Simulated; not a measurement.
AlGaP2:

```xyz
4
Lattice="3.8655 0.0000 0.0000 0.0000 3.8655 0.0000 0.0000 0.0000 5.4556" Properties=species:S:1:pos:R:3 pbc="T T T"
Ga    0.0000    0.0000    0.0000
P     1.9327    0.0000    4.0896
P     0.0000    1.9327    1.3660
Al    1.9327    1.9327    2.7278
```

The cell comes from a database or a generator and needn't be the stable form of this composition.

Program: an electronic-structure code. Alike in all runs: task band structure; potentials or basis all-electron LAPW, scalar-relativistic; no spin polarisation; cell as given; k mesh 7 × 7 × 5; cutoff (eV) 252; smearing fermi-dirac 0.05 eV; basis error allowed 0.002 eV/atom.

Question: Order these runs on this cell by their pressure, lowest first.
A. level LDA
B. level PBE
C. level r2SCAN

Answer: A (-2.3 GPa), C (0.2 GPa), B (2.0 GPa).

Run times: 3 timed runs behind this (inputs of 4 atoms) took 21 to 24 s of wall time each, on 2 threads of Arm Neoverse V2. The hosts were shared, and the program was a development build.
